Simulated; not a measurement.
A sound run on MnV (Pm-3m), parallel moments (DFT, LDA, all-electron LAPW, scalar-relativistic):

```yaml
crystal:
  lattice:
    - [2.9, 0.0, 0.0]
    - [0.0, 2.9, 0.0]
    - [0.0, 0.0, 2.9]
  atoms:
    - { symbol: Mn, position: [0.0, 0.0, 0.0], spin: 4.0 }
    - { symbol: V, position: [0.5, 0.5, 0.5], spin: 2.0 }
magnetization:
  spin_polarized: true
kpoints:
  mp_grid: { grid: [11, 11, 11] }
scf:
  occupations: { method: fermi_dirac, width: 0.05 }
  lower_state_search: "off"
hamiltonian:
  xc: lda
  pseudopotentials: { kind: all_electron, lapw: { basis_error: 0.0005 } }
output:
  forces: true
  stress: true
  eigenvalues: true
  populations: true
```

It converged in 22 iterations. The moments died out: the run ends unmagnetised. Pressure -21.88 GPa.

The input is then changed, output keys apart:

```diff
-  xc: lda
+  xc: rpbe
```

**Question.** How does the run end?

**Answer.** The calculation finished and met its thresholds. Free energy -57369.8269 eV against -57251.4269 eV (not comparable, since the functional, the files or the filling changed), cell moment 0.00 μB, pressure -2.03 GPa.
```
Mn: projections on atomic orbitals take those of the free atom 1s2 2s2 2p6 3s2 3p6 3d5 4s2, of charge +0.00 (hamiltonian.pseudopotentials.projection_atoms)
V: projections on atomic orbitals take those of the free atom 1s2 2s2 2p6 3s2 3p6 3d3 4s2, of charge +0.00 (hamiltonian.pseudopotentials.projection_atoms)
LAPW: plane waves up to 9.064 Å⁻¹, error target 5.0e-4 eV per atom; small_component_spin mean_spin; V in spheres of 1.246 Å, 13 of its electrons in bands, Dirac shells []; Mn in spheres of 1.266 Å, 15 of its electrons in bands, Dirac shells [] (how accurate: hamiltonian.pseudopotentials.lapw.basis_error, Limitations)
Engine: dft
Pseudopotentials: kind: all_electron
Pseudopotential: Mn, LAPW, valence charge 15, lapw/all_electron/scalar/gaussian/Mn, Koelling and Harmon's equation, gaussian nucleus
Pseudopotential: V, LAPW, valence charge 13, lapw/all_electron/scalar/gaussian/V, Koelling and Harmon's equation, gaussian nucleus
Functional definition: RPBE
  parameter kappa = 0.804
  parameter beta = 0.06672455060314922
  exchange = rpbe_x(kappa = kappa, mu = beta*pi^2/3)
  correlation = pbe_c(beta = beta)
Crystal: 2 atoms, lattice volume = 24.389 Å³
Basis set: ecut = 312.9938015842575 eV, 305 PW (Γ), exchange–correlation at level 2
Bands: 21, of which v1, the nominal top of the filled ones, is band 14 counted from 1 (13 counted from 0)
Symmetry: 48 space group operations
Space group: Pm-3m (ITA 221), of the structure as read, at distance tolerance 2.9e-5 Å
Magnetic group: BNS 221.92 (UNI 1594), of the structure as read, at distance tolerance 2.9e-5 Å
[...]
  atom   2  V      0.00000000    -0.00000000     0.00000000
  max |Σ_I F_I| component: 7.23e-30 eV/Å
--- Stress (GPa, compression-positive) ---
       -2.033919      -0.000000       0.000000
       -0.000000      -2.033919       0.000000
        0.000000       0.000000      -2.033919
  P = ⅓ Tr σ = -2.0339 GPa (-20.339 kbar)
--- Band table (eV; the first three rows and the last of 112) ---
  k-point 0 ↑: bands = ["-60.3994", "-45.6063", "-29.0422", "-29.0422", "-29.0422", "-19.2419", "-19.2419", "-19.2419", "11.2164", "14.9237", "14.9237", "18.0415", "18.0415", "18.0415", "20.0899", "20.0899", "21.4573", "21.4573", "21.4573", "29.0036", "29.0036"]
  k-point 1 ↑: bands = ["-60.3988", "-45.6047", "-29.0484", "-29.0413", "-29.0413", "-19.2613", "-19.2412", "-19.2412", "11.3906", "15.0126", "15.0168", "18.0320", "18.0320", "18.0940", "19.9725", "20.1344", "21.2302", "21.2302", "21.3925", "28.1748", "29.4047"]
  k-point 2 ↑: bands = ["-60.3971", "-45.6005", "-29.0648", "-29.0388", "-29.0388", "-19.3131", "-19.2396", "-19.2396", "11.8968", "15.2592", "15.2749", "18.0155", "18.0155", "18.2459", "19.6327", "20.2556", "20.6813", "20.6813", "21.2078", "26.4343", "30.4722"]
  k-point 55 ↓: bands = ["-60.3776", "-45.5404", "-29.1067", "-29.1061", "-29.1061", "-19.4281", "-19.4281", "-19.4270", "16.4517", "16.6180", "16.6180", "16.8536", "16.8536", "16.8980", "19.7541", "19.7541", "21.2212", "21.2212", "27.0165", "28.0174", "28.0174"]
--- Löwdin populations: 2 sites ---
  site symbol       q [e]    m [muB]
     0     Mn     24.8544     0.0000
     1      V     22.8275    -0.0000
  spilling = 0.006625 (of n_electrons = 48.000000)
```

Of two timed runs behind this (inputs of 2 atoms), the shorter needed 54 s of wall time and the longer 66 s, on one thread of Arm Neoverse V1. Launch command: `dft run input.yaml --threads 1 --pin off --max-ram 3072MiB --backend cpu --events-out ev --progress --plain --runs-dir out`. The hosts were shared, and the program was a development build.
